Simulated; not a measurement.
Input of a run:

The input input.yaml:

```yaml
crystal:
  lattice:
    - [4.2853274191, 0.0, 0.0]
    - [0.0, 4.2853274191, 0.0]
    - [0.0, 0.0, 10.99069213]
  atoms:
    - { symbol: Sn, position: [0.0, 0.5, 0.62777089] }
    - { symbol: Sn, position: [0.5, 0.0, 0.37222911] }
    - { symbol: Se, position: [0.0, 0.5, 0.38396051] }
    - { symbol: Se, position: [0.5, 0.0, 0.61603949] }
kpoints:
  mp_grid: { grid: [6, 6, 3] }
  band_path:
    path:
      - [0.0, 0.0, 0.0]
      - [0.0, 0.5, 0.0]
      - [0.5, 0.5, 0.0]
      - [0.0, 0.0, 0.0]
      - [0.0, 0.0, 0.5]
      - [0.0, 0.5, 0.5]
      - [0.5, 0.5, 0.5]
      - [0.0, 0.0, 0.5]
    npoints: 12
scf:
  occupations: { method: fermi_dirac, width: 0.05 }
hamiltonian:
  xc: r2scan
  pseudopotentials: { kind: all_electron, lapw: { basis_error: 0.002 } }
output:
  forces: true
  stress: true
  eigenvalues: true
```

Potentials or basis: all-electron LAPW, scalar-relativistic.

The run is started by

```sh
$ dft run input.yaml --threads 2 --pin off --max-ram 6144MiB --backend cpu --events-out ev --progress --plain --runs-dir out
```

**Question.** Estimate the band gap along the path.

**Answer.** 1.20 eV, direct.

**Question.** Predict the largest force.

**Answer.** 0.015 eV/Å.

Forces on the atoms (eV/Å):
```
Sn   0.000  0.000  0.003
Sn   0.000  0.000 -0.003
Se   0.000  0.000  0.015
Se   0.000  0.000 -0.015
```

Caveat: spin-orbit coupling is left out, which moves the levels of the heavy elements.

Time and hardware: a run of the r2SCAN band structure behind this (4 atoms in its input) needed 61 s (wall time) on 2 threads of Arm Neoverse V2, with a peak memory of 0.64 GiB. The host was shared, and the program was a development build.
